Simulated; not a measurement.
Input, command and steps of a relaxation.

```yaml
crystal:
  lattice:
    - [5.9829087643, -2.7077582742, 0.0328854602]
    - [5.9829087643, 2.7077582742, 0.0328854602]
    - [-1.2547465136, 0.0, 4.5262456402]
  atoms:
    - { symbol: Co, position: [0.25008325, 0.74991675, 0.0] }
    - { symbol: Co, position: [0.50008325, 0.49991675, 0.5] }
    - { symbol: Co, position: [0.75008325, 0.24991675, 0.0] }
    - { symbol: Co, position: [8.325e-05, 0.99991675, 0.5] }
    - { symbol: Pt, position: [0.50008325, -8.325e-05, 0.5] }
    - { symbol: Pt, position: [0.75008325, 0.74991675, 1.0] }
    - { symbol: Pt, position: [1.00008325, 0.49991675, 0.5] }
    - { symbol: Pt, position: [0.25008325, 0.24991675, 0.0] }
    - { symbol: O, position: [0.1674838917, 0.6673173917, 0.6117385622] }
    - { symbol: O, position: [0.4174838917, 0.4173173917, 0.1117385622] }
    - { symbol: O, position: [0.6674838917, 0.1673173917, 0.6117385622] }
    - { symbol: O, position: [0.9174838917, 0.9173173917, 0.1117385622] }
    - { symbol: O, position: [0.3326826083, 0.8325161083, 0.3882614378] }
    - { symbol: O, position: [0.5826826083, 0.5825161083, 0.8882614378] }
    - { symbol: O, position: [0.8326826083, 0.3325161083, 0.3882614378] }
    - { symbol: O, position: [0.0826826083, 0.0825161083, 0.8882614378] }
basis:
  ecutwfc: 420
kpoints:
  mp_grid: { grid: [8, 8, 8] }
hamiltonian:
  xc: pbesol
scf:
  occupations: { method: gaussian, width: 0.1 }
output:
  forces: true
  stress: true
  eigenvalues: true
relax:
  adjacent_minimum: "off"
  f_tol: 0.01
  max_steps: 30
  cell: { stress_tol: 0.1, fix: [volume] }
```

```bash
dft run input.yaml --threads 4 --pin off --max-ram 10240MiB --backend cpu --events-out ev --progress --plain --runs-dir out
```

Theory: DFT PBEsol, scalar-relativistic, plane waves, PAW.

The volume is held at 0.91 times that of the relaxed cell.

Of 4 frames 3 are shown, positions in Å and forces in eV/Å; the SCF threshold varies from step to step. Steps run on the plane waves of an earlier cell, with a Pulay correction in the pressure. The basis is chosen afresh for the last frame, the zero of the energies, and at times for earlier ones too; energy and pressure can step there, also at an unchanged geometry. Where two frames share a geometry here, they differ by under 2 meV/atom and 0.3 GPa. Spin polarisation was left out; whether the Co atoms would carry moments isn't shown by this run.

```xyz
16
Lattice="5.9829 -2.7078 0.0329 5.9829 2.7078 0.0329 -1.2547 0.0000 4.5262" Properties=species:S:1:pos:R:3:forces:R:3 pbc="T T T" step=1 free_energy_over_end_meV_per_atom=0.62 pressure_GPa=31.40
Co    5.9829    1.3534    0.0329    0.0000    0.0000    0.0000
Co    5.3555   -0.0005    2.2960    0.0000    0.0000    0.0000
Co    5.9829   -1.3543    0.0329    0.0000    0.0000    0.0000
Co    5.3555    2.7073    2.2960    0.0000    0.0000    0.0000
Pt    2.3641   -1.3543    2.2796    0.0000    0.0000    0.0000
Pt    7.7196   -0.0005    4.5756    0.0000    0.0000    0.0000
Pt    8.3470   -1.3543    2.3125    0.0000    0.0000    0.0000
Pt    2.9915   -0.0005    0.0164    0.0000    0.0000    0.0000
O     4.2270    1.3534    2.7963   -0.0723    0.0000   -0.0190
O     4.8543   -0.0005    0.5332   -0.0723    0.0000   -0.0190
O     4.2270   -1.3543    2.7963   -0.0723    0.0000   -0.0190
O    10.8372   -0.0005    0.5661   -0.0723    0.0000   -0.0190
O     6.4841    1.3534    1.7957    0.0723    0.0000    0.0190
O     5.8567   -0.0005    4.0588    0.0723    0.0000    0.0190
O     6.4841   -1.3543    1.7957    0.0723    0.0000    0.0190
O    -0.1262   -0.0005    4.0259    0.0723    0.0000    0.0190
16
Lattice="6.0001 -2.7033 0.0401 6.0001 2.7033 0.0401 -1.2529 0.0000 4.5192" Properties=species:S:1:pos:R:3:forces:R:3 pbc="T T T" step=2 free_energy_over_end_meV_per_atom=0.12 pressure_GPa=31.01
Co    6.0001    1.3512    0.0401    0.0000    0.0000    0.0000
Co    5.3737   -0.0004    2.2997    0.0000    0.0000    0.0000
Co    6.0001   -1.3521    0.0401    0.0000    0.0000    0.0000
Co    5.3737    2.7029    2.2997    0.0000    0.0000    0.0000
Pt    2.3736   -1.3521    2.2796    0.0000    0.0000    0.0000
Pt    7.7473   -0.0004    4.5794    0.0000    0.0000    0.0000
Pt    8.3738   -1.3521    2.3198    0.0000    0.0000    0.0000
Pt    3.0001   -0.0004    0.0201    0.0000    0.0000    0.0000
O     4.2400    1.3512    2.7974   -0.0760    0.0000   -0.0202
O     4.8665   -0.0004    0.5378   -0.0760    0.0000   -0.0202
O     4.2400   -1.3521    2.7974   -0.0760    0.0000   -0.0202
O    10.8666   -0.0004    0.5779   -0.0760    0.0000   -0.0202
O     6.5074    1.3512    1.8020    0.0760    0.0000    0.0202
O     5.8810   -0.0004    4.0616    0.0760    0.0000    0.0202
O     6.5074   -1.3521    1.8020    0.0760    0.0000    0.0202
O    -0.1192   -0.0004    4.0215    0.0760    0.0000    0.0202
16
Lattice="6.0107 -2.7007 0.0447 6.0107 2.7007 0.0447 -1.2516 0.0000 4.5147" Properties=species:S:1:pos:R:3:forces:R:3 pbc="T T T" step=4 free_energy_over_end_meV_per_atom=0.00 pressure_GPa=30.73
Co    6.0107    1.3499    0.0447    0.0000    0.0000    0.0000
Co    5.3850   -0.0004    2.3020    0.0000    0.0000    0.0000
Co    6.0107   -1.3508    0.0447    0.0000    0.0000    0.0000
Co    5.3850    2.7002    2.3020    0.0000    0.0000    0.0000
Pt    2.3796   -1.3508    2.2797    0.0000    0.0000    0.0000
Pt    7.7645   -0.0004    4.5817    0.0000    0.0000    0.0000
Pt    8.3903   -1.3508    2.3244    0.0000    0.0000    0.0000
Pt    3.0054   -0.0004    0.0223    0.0000    0.0000    0.0000
O     4.2461    1.3499    2.7975    0.0012    0.0000    0.0001
O     4.8719   -0.0004    0.5402    0.0012    0.0000    0.0001
O     4.2461   -1.3508    2.7975    0.0012    0.0000    0.0001
O    10.8826   -0.0004    0.5849    0.0012    0.0000    0.0001
O     6.5238    1.3499    1.8065   -0.0012    0.0000   -0.0001
O     5.8980   -0.0004    4.0639   -0.0012    0.0000   -0.0001
O     6.5238   -1.3508    1.8065   -0.0012    0.0000   -0.0001
O    -0.1127   -0.0004    4.0192   -0.0012    0.0000   -0.0001
```

Time: 85 s on 4 threads of Intel(R) Xeon(R) 6975P-C (Granite Rapids), with other jobs on the host, peak memory 2 GiB.

Spin–orbit coupling is left out, which can shift energies with elements as heavy as these.